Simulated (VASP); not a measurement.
A calculation with VASP 6.6.1 of VS (native input, structure from a POSCAR):

The input INCAR:

```
ALGO = Normal
EDIFF = 1E-6
ENCUT = 500
GGA = PS
ISIF = 2
ISMEAR = 0
ISPIN = 2
LASPH = T
LCHARG = F
LMAXMIX = 4
LORBIT = 11
LREAL = F
LWAVE = F
MAGMOM = 2 2 0 0
NELM = 120
PREC = Accurate
SIGMA = 0.05
```

Contents of KPOINTS:

```
k-points
0
Gamma
  9 9 5
```

Contents of POSCAR:

```
VS
1.0
    3.3400000000      0.0000000000      0.0000000000
   -1.6700000000      2.8925248486      0.0000000000
    0.0000000000      0.0000000000      5.7850000000
V S
2 2
Direct
    0.0000000000      0.0000000000      0.5000000000
    0.0000000000      0.0000000000      0.0000000000
    0.6666666667      0.3333333333      0.7500000000
    0.3333333333      0.6666666667      0.2500000000
```

Potentials or basis: VASP PAW PBE potentials, release 64 (V, S).

Launch:

```bash
$ cat potpaw_PBE.64/V/POTCAR potpaw_PBE.64/S/POTCAR > POTCAR
$ mpirun -np 1 vasp_std > vasp.out
```

Question: Write the same calculation in another form: ASE script, Cartesian positions.

Answer: As run:

Contents of run.py:

```python
from ase.calculators.vasp import Vasp
from ase.dft.bandgap import bandgap
from ase.io import read

atoms = read('VS.xyz')
atoms.set_initial_magnetic_moments([2.0, 2.0, 0.0, 0.0])
calc = Vasp(
    directory='calc',
    xc='pbesol',
    pp='PBE',
    setups='minimal',
    prec='Accurate',
    encut=500,
    ediff=1e-06,
    ismear=0,
    sigma=0.05,
    lreal=False,
    lasph=True,
    nelm=150,
    algo='Normal',
    isif=2,
    lwave=False,
    lcharg=False,
    ispin=2,
    lorbit=11,
    lmaxmix=4,
    kpts=[9, 9, 5],
    gamma=True,
    nbands=23,
)
atoms.calc = calc

print('energy (eV):', atoms.get_potential_energy())
print('free energy (eV):', atoms.get_potential_energy(force_consistent=True))
print('forces (eV/A):')
print(atoms.get_forces())
print('stress (eV/A^3, Voigt):', atoms.get_stress())
print('Fermi level (eV):', calc.get_fermi_level())
print('moment (muB):', atoms.get_magnetic_moment())
print('site moments (muB):', atoms.get_magnetic_moments())
gap, top, bottom = bandgap(calc)
print('band gap (eV):', gap, 'from (spin, k, band)', top, 'to', bottom)
```

Contents of VS.xyz:

```xyz
4
Lattice="3.3400000000 0.0000000000 0.0000000000 -1.6700000000 2.8925248486 0.0000000000 0.0000000000 0.0000000000 5.7850000000" Properties=species:S:1:pos:R:3 pbc="T T T"
V      0.0000000000      0.0000000000      2.8925000000
V      0.0000000000      0.0000000000      0.0000000000
S      1.6700000002      0.9641749494      4.3387500000
S     -0.0000000002      1.9283498992      1.4462500000
```

Potentials or basis: VASP PAW PBE potentials, release 64 (V, S).

Launch:

```console
$ python run.py
```

Both were run:

|  | native input, structure from a POSCAR | ASE script, Cartesian positions |
| --- | --- | --- |
| Pressure | -10.0 GPa | -10.0 GPa |
| Band gap on the k mesh | none (metal or under the smearing width) | none (metal or under the smearing width) |
| Net moment | 0.00 μB per cell | 0.00 μB per cell |
| Valence electrons inside the program's atomic spheres | V 4.70; S 3.70 | V 4.70; S 3.70 |

Keys that steer only the numerical path or the files written may differ.

Caveat: the PAW data sets were made with another functional, which shifts forces and pressure a little.

Cost: of two timed runs behind this (PBEsol single point; inputs of 4 atoms), the shorter took 64 s of wall time and the longer 94 s, on one MPI rank of Intel Xeon Platinum 8375C (Ice Lake). The hosts were shared with other jobs.
